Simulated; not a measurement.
The system is SiO2.

```
CELL_PARAMETERS angstrom
4.23317 0.00000 0.00000
0.00000 4.23317 0.00000
0.00000 0.00000 2.69349
ATOMIC_POSITIONS crystal
Si 0.00000 0.00000 0.00000
Si 0.50000 0.50000 0.50000
O 0.80684 0.19316 0.50000
O 0.30684 0.30684 0.00000
O 0.19316 0.80684 0.50000
O 0.69316 0.69316 0.00000
```

The cell comes from a database or a generator and needn't be the stable form of this composition.

Program: an electronic-structure code. Alike in all runs: task band structure; potentials or basis built-in PAW; no spin polarisation; cell as given; smearing fixed. Hardware: 1 × NVIDIA H100 80GB HBM3 with 2 threads of AMD EPYC 7R13 Processor (Zen 3), with other jobs on the host.

**Question.** Order these runs on this cell by their wall time, lowest first.
A. level HSE06; k mesh 4 × 4 × 6; cutoff (eV) 420; level hse06
B. level LDA; k mesh 6 × 6 × 10; cutoff (eV) 420; level lda
C. level r2SCAN; k mesh 6 × 6 × 10; cutoff (eV) 500; level r2scan

**Answer.** B (1.6 s), C (3.5 s), A (15 s).

Not every run made on this cell is shown here.
